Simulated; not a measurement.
# ZrO2: do the settings matter for the field gradients?

This input was run with an electronic-structure code:

```yaml
crystal:
  lattice:
    - [5.26, 0.0, 0.0]
    - [0.0, 5.068, 0.0]
    - [0.0, 0.0, 5.077]
  atoms:
    - { symbol: Zr, position: [0.97, 0.733, 0.75] }
    - { symbol: Zr, position: [0.03, 0.267, 0.25] }
    - { symbol: Zr, position: [0.47, 0.267, 0.75] }
    - { symbol: Zr, position: [0.53, 0.733, 0.25] }
    - { symbol: O, position: [0.639, 0.932, 0.894] }
    - { symbol: O, position: [0.361, 0.068, 0.394] }
    - { symbol: O, position: [0.139, 0.068, 0.894] }
    - { symbol: O, position: [0.861, 0.932, 0.394] }
    - { symbol: O, position: [0.771, 0.463, 0.0] }
    - { symbol: O, position: [0.229, 0.537, 0.5] }
    - { symbol: O, position: [0.271, 0.537, 0.0] }
    - { symbol: O, position: [0.729, 0.463, 0.5] }
kpoints:
  mp_grid: { grid: [6, 6, 6] }
scf:
  occupations: { method: fermi_dirac, width: 0.02 }
  algorithm: direct_min
hamiltonian:
  xc: pbe
  pseudopotentials: { kind: paw }
output:
  forces: true
  stress: true
  populations: true
  efg:
    quadrupole_moments_barn: { Zr: -0.176, O: -0.02558 }
    contact_densities: true
basis:
  ecutwfc: "18.4 Ry"
```

It converged. Of its output the block on the nuclei alone is shown, without the SCF iterations, energies, forces and stress (one atom of each set):

```
--- PAW observables at the nuclei: V_zz in 10²¹ V/m², potentials from the cell's mean, atoms counted from 1 ---
  atom   1  Zr V_zz =    -4.421426   η = 0.9228   by run symmetry: allowed   C_q = +18.8161 MHz
            electrostatic potential = -5925.761129 V   contact ρ = 490527.794440 e/Å³
  atom   5  O  V_zz =    -1.967578   η = 0.7731   by run symmetry: allowed   C_q = +1.2170 MHz
            electrostatic potential = -625.844195 V   contact ρ = 2157.531852 e/Å³
  atom   9  O  V_zz =    +1.824985   η = 0.1718   by run symmetry: allowed   C_q = -1.1288 MHz
            electrostatic potential = -625.394226 V   contact ρ = 2157.275986 e/Å³
```

(1) Can these gradients be trusted, and how do they compare with a run on standard settings?

## Answers

(1) Not as converged values. Against the standard input the change is `basis.ecutwfc`: not typed → 18.4 Ry; `scf.algorithm`: not typed → direct_min. A site carries the number of its first atom; V_zz in 10²¹ V/m².

```
site  V_zz standard  η standard  V_zz here  η here
  Zr          -4.35        0.88      -4.42    0.92
  O5          -2.35        0.61      -1.97    0.77
  O9           2.00        0.13       1.82    0.17
```

The largest change of V_zz is on O5, from -2.35 to -1.97. In per cent, |V_zz| changes by +2 on Zr, -16 to -9 on O (all sites that start above 0.5). Where |V_zz| stays above 0.1, η moves most on O5, from 0.61 to 0.77. At these positions the changed run has forces up to 0.4 eV/Å, so its atoms aren't at their own equilibrium. SCF iterations: 7 and 7. New warnings: cutoff below recommended. In the changed run the cutoff of 250 eV lies below the one recommended for these PAW files, so its values aren't converged ones.

On the reference run: At this cell the PBE pressure is 6 GPa, so with PBE the cell would grow if it were relaxed. Without spin–orbit coupling (the program notes it for Zr) the gradients can shift by some per cent, and by up to a factor of two, as the program warns.

Of two timed runs behind this (inputs of 12 atoms), the shorter needed 4.7 s of wall time and the longer 8.5 s, on 4 threads of AMD EPYC 9R45 (Zen 5). Launch command: `dft run input.yaml --threads 4 --pin off --max-ram 8192MiB --backend cpu --events-out ev --progress --plain --runs-dir out`. The hosts were shared, and the program was a development build.
